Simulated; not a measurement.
AgAu: single point with PBEsol

Crystal: AgAu.

```
CELL_PARAMETERS angstrom
1.45759 0.84154 4.73064
-1.45759 0.84154 4.73064
0.00000 -1.68308 4.73064
ATOMIC_POSITIONS crystal
Au 0.50000 0.50000 0.50000
Ag 0.00000 0.00000 0.00000
```

The cell comes from a database or a generator and needn't be the stable form of this composition.

* Program: an electronic-structure code
* Task: single point
* Functional: PBEsol
* Potentials or basis: all-electron LAPW, scalar-relativistic
* Cutoff: 242 eV (chosen from the basis error)
* Basis error allowed: 0.001 eV/atom
* k mesh: 11 × 11 × 11
* Occupations: fermi-dirac, width 0.05 eV
* Spin: no spin polarisation

The pressure is -4.8 GPa and the band gap on the k mesh is none (metal or under the smearing width).

Stress tensor (GPa, compression positive):
```
-5.44  0.00  0.00
 0.00 -5.44  0.00
 0.00  0.00 -3.39
```

Levels at points of the mesh, in eV from the Fermi level:
| k point | band 28 | band 29 | band 30 | band 31 | band 32 | band 33 | band 34 | band 35 |
| --- | --- | --- | --- | --- | --- | --- | --- | --- |
| (0.00, 0.00, 0.00) | -3.46 | -3.46 | -2.36 | -2.36 | -0.67 | 3.32 | 14.27 | 15.12 |

Wall time 53 s on 1 thread of Intel(R) Xeon(R) Platinum 8488C (Sapphire Rapids), with other jobs on the host, peak memory 0.72 GiB.

Spin-orbit coupling is left out, which matters for the levels of Au.
